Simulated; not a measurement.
**RbBr: Cl on a Br site**

Theory: DFT PBE, scalar-relativistic, plane waves, PAW. Run with 420 eV cutoff, 2×2×2 k-mesh, shifted by half a step, Gaussian smearing of 0.01 eV, collinear spin in charge +1, -1 alone.

Host crystal, relaxed:

```
Rb Br
1.0
     0.00000    3.50643    3.50643
     3.50643    0.00000    3.50643
     3.50643    3.50643    0.00000
Rb Br
1 1
Cartesian
  0.0000 0.0000 0.0000
  3.5064 3.5064 3.5064
```

Supercell of 32 atoms, rows in host cell vectors: 1 -3 1; 1 1 -3; 1 1 1. Atoms relax at the host's cell, keeping the symmetry that the supercell leaves at the site. The cell is small, so energies carry finite-size errors of tenths of an eV. The host's Kohn–Sham gap is 4.20 eV. Atoms are taken from and returned to the elements' standard states. Charged cells are corrected for image charges with the computed static dielectric tensor (mean 5.7) and aligned with the host's potential at far atoms (alignment terms reach 0.15 eV; the program doubts the alignment in some charges, where it is up to 0.15 eV). No band-filling term is added, and the Fermi level counts from the host's valence band top.

Defect: Cl on a Br site at (0.500, 0.500, 0.500) of the host cell.

Problem. What is the formation energy of the neutral defect?

Solution. -0.40 eV.

Problem. Does the neutral defect carry a moment, and how do its surroundings relax?

Solution. The neutral run had no spin polarisation, so a moment wasn't tested. The nearest neighbours before are 6 Rb at 3.51 Å; after relaxation the atoms near the site are 6 Rb at 3.44 Å; the largest move is 0.07 Å.

Problem. Charges +1, 0, -1 were computed. Which is stable where in the gap?

Solution. Among the charges computed the stable one is 0 at the valence band top and stays so across the gap. In charge +1, -1 the extra carrier would gain by moving to a band edge of the host, so it isn't bound in the gap. In charge +1, -1 the cell has partly filled bands: a level of the defect may be part filled, the carrier may sit in the host's bands, or levels may cross between the k points, so transitions that involve it are doubtful. Levels between neighbouring charges: (+1/0) -0.27 eV, (0/-1) 4.79 eV.

Run times: 7 of the runs behind this needed 4.5 to 69 s of wall time each (median 11 s), on 1 to 4 threads of Arm Neoverse V1 or Arm Neoverse V2 (where recorded). Among them: PBE single point, 10 s on 4 threads; PBE relaxation (3 runs), 31 to 69 s each on 4 threads. Launch command of the longest: `dft run input.yaml --threads 4 --pin off --max-ram 6144MiB --backend cpu --events-out ev --progress --plain --runs-dir out`. Each time covers all that its run computed. Some machines were shared, so the times are rough. The program was a development build.
